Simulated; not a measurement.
Clean, relaxed (100) surface of TiO$_{2}$, space group P4_2/mnm (No. 136) (top face towards +c; atoms held fixed, by place in the list: 1, 2, 3, 4):

```
CELL_PARAMETERS angstrom
2.93899 0.00000 0.00000
0.00000 4.59125 0.00000
0.00000 0.00000 23.38699
ATOMIC_POSITIONS crystal
O 0.50000 0.19556 0.36345
Ti 0.00000 0.00000 0.40184
O 0.50000 0.80444 0.44023
O 0.00000 0.30444 0.46161
Ti 0.50000 0.48901 0.50001
O 0.00000 0.70806 0.53732
O 0.50000 0.23155 0.56192
Ti 0.00000 0.97512 0.59585
O 0.50000 0.86879 0.63800
```

Method: DFT PBEsol, scalar-relativistic, plane waves, PAW. Settings: cutoff 420 eV, Γ-centred mesh 9×6×1 on the computed 9-atom cell, Gaussian smearing of 0.05 eV; no spin polarisation. The cell repeats along c with a dipole correction in the vacuum.

With the adsorbate the run is spin-polarised, so any moments that the slab's own atoms take up count into E_ads.

F (atom) is put at the hollow (O-O) at (0.50, 0.37), 0.7 Å under the top layer site, one adsorbate per 13.5 Å², and relaxed. E_ads counts from the clean slab and the free adsorbate (spin-polarised where it has unpaired electrons); negative means bound. Heights count from the highest slab atom after relaxation. Bonded neighbours lie within 1.25 times the sum of covalent radii (1.35 for H) and, on that scale, within 12 % of the closest. With the adsorbate the cell is lengthened along c to keep the vacuum.

Task: How strongly does it bind, and where does its anchoring atom end?

Result: -1.81 eV; at (0.50, 0.12), 2 bonded neighbours (Ti), largest slab move 0.8 Å.

Task: How high does its anchoring atom sit over the highest slab atom, and what is the shortest contact with the surface?

Result: 0.92 Å; F–O 2.06 Å.

Task: The clean slab's gap is 2.15 eV. What is it with the adsorbate?

Result: 0.55 eV.

Task: What spin moment does the cell carry?

Result: 1.00 μB.

Each end is the local minimum or symmetric point that its start leads to. The slab is only 6.4 Å thick, so the energies aren't converged with thickness.

Wall-clock times, where recorded: PBEsol cell relaxation (6 atoms), 35 s on one thread; PBEsol single point, 2.4 min on 4 threads; PBEsol relaxation (4 runs, 9 to 10 atoms), 58 s to 25 min each on 2 threads. They ran on various Arm Neoverse and Intel Xeon processors (where recorded). Launch command of the longest: `dft run input.yaml --threads 2 --pin off --max-ram 5120MiB --backend cpu --events-out ev --progress --plain --runs-dir out`. This isn't a like-for-like benchmark. Some hosts were shared, so the times are rough. The program was a development build.
